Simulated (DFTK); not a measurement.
Runs of DFTK 0.8.2 on BaO. Symmetry: Fm-3m, No. 225, cubic system. Conventional cell: a = 5.500 Å, b = 5.500 Å, c = 5.500 Å, α = 90.00°, β = 90.00°, γ = 90.00°. Ba (site symmetry m-3m) is surrounded by 6 O at 2.75 Å. O (site symmetry m-3m) has 6 Ba at 2.75 Å as nearest neighbours. 

| task | level | potentials or basis | k mesh | cutoff (eV) | SCF tolerance on the density | SCF solver | symmetries used | mesh quality | gap on the mesh (eV) | pressure (GPa) |
| --- | --- | --- | --- | --- | --- | --- | --- | --- | --- | --- |
| single point | PBE | dojo.nc.sr.pbe.v0_4_1.standard.upf (PBE) | 8 × 8 × 8 | 1143 | 1e-06 | - | - | not flagged | 1.94 | 3.8 |
| band structure | PBE | SG15 1.2 (PBE) | 8 × 8 × 8 | 952 | 1e-06 | - | - | not flagged | 1.98 | - |
| band structure | r2SCAN | SG15 1.2 (PBE) | 6 × 6 × 6 | 1225 | 1e-06 | ScfAndersonSolver | - | not flagged | 2.31 | (a) |
| single point | PBE0 | SG15 1.2 (PBE) | 2 × 2 × 2 | 952 | 1e-05 | - | no | coarse | (b) | - |

Alike in all rows: no spin polarisation; cell as given; smearing fermi-dirac 0.05 eV.

Estimate the missing entries.

(a) 1.8; (b) 4.01.

Caveats: some runs use coarse meshes; spin-orbit coupling is left out, which moves the levels of the heavy elements; the potentials were made for another functional, which shifts forces and pressure (some runs); this release of the barium file is off (some runs); the files of the heavy main-group elements may lack f projectors, which makes oxides come out too large (some runs); the program's treatment of exact exchange at zero wave vector lowers gaps by one to five hundredths of an eV on this mesh and cutoff (some runs).

A k mesh can miss the band edges, and the runs leave out spin-orbit coupling on Ba.

Wall-clock times with 2 atoms in the input: PBE band structure, 2.9 min; PBE single point, 3.7 min; r2SCAN band structure, 5 min; PBE0 single point, 14 min. They ran on one thread of AMD EPYC 7R43 (Zen 3) or Intel Xeon Platinum 8488C (Sapphire Rapids). Launch command: `julia --threads=1 run.jl`. The times give a sense of scale, and aren't a controlled comparison. The hosts were shared with other jobs, which can slow a run.
